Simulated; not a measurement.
CsAu: do energies and stresses tell the same story?

All numbers below come from an electronic-structure code, DFT r2SCAN, scalar-relativistic, plane waves, PAW.

Settings: cutoff 500 eV, Γ-centred mesh 6×6×6 on the computed 2-atom cell, Gaussian smearing of 0.02 eV; no spin polarisation.

Relaxed cell: Pm-3m, a = 4.275 Å, b = 4.275 Å, c = 4.275 Å, α = 90.00°, β = 90.00°, γ = 90.00°, 2 atoms in the primitive cell.

Energies at zero smearing and pressures from the stress tensor, at volumes with shape and atoms relaxed:
```json
{"V (Å³/atom)": "36.717", "E − E(first) (meV/atom)": "0.00", "P (GPa)": "1.014"}
{"V (Å³/atom)": "37.889", "E − E(first) (meV/atom)": "-5.35", "P (GPa)": "0.463"}
{"V (Å³/atom)": "39.061", "E − E(first) (meV/atom)": "-7.00", "P (GPa)": "0.004"}
{"V (Å³/atom)": "40.233", "E − E(first) (meV/atom)": "-5.59", "P (GPa)": "-0.379"}
{"V (Å³/atom)": "41.405", "E − E(first) (meV/atom)": "-1.61", "P (GPa)": "-0.699"}
```

Question: Check P = −dE/dV between neighbouring volumes, and get the bulk modulus from the pressures alone.

Answer: With 1 eV/Å³ = 160.2 GPa:
```json
{"middle V (Å³/atom)": "37.303", "−ΔE/ΔV (GPa)": "0.731", "mean P (GPa)": "0.739"}
{"middle V (Å³/atom)": "38.475", "−ΔE/ΔV (GPa)": "0.226", "mean P (GPa)": "0.234"}
{"middle V (Å³/atom)": "39.647", "−ΔE/ΔV (GPa)": "-0.193", "mean P (GPa)": "-0.188"}
{"middle V (Å³/atom)": "40.819", "−ΔE/ΔV (GPa)": "-0.545", "mean P (GPa)": "-0.539"}
```

The two differ by 0.008 GPa at most. The mean of two end pressures misses the average over a step by about ΔV² P″/12, up to 0.008 GPa here; with that taken off 0.001 GPa remains. Around V = 39.061 Å³/atom, the two neighbours give B = −V ΔP/ΔV = 39.061 × 0.842 / 2.344 = 14.0 GPa, against B0 = 14.0 GPa from the Birch–Murnaghan fit of the energies.

Spin–orbit coupling is left out, which can shift energies with elements as heavy as these.

Wall-clock times with 2 atoms in the input, where recorded: r2SCAN single point (5 runs), 10 to 51 s each; r2SCAN cell relaxation, 40 s. They ran on one thread of Intel Xeon at 2.5 GHz (Skylake/Cascade Lake). Launch command: `dft run input.yaml --threads 1 --pin off --max-ram 2560MiB --backend cpu --events-out ev --progress --plain --runs-dir out`. Each time covers all that its run computed. The hosts were shared, so the times are rough. The program was a development build.
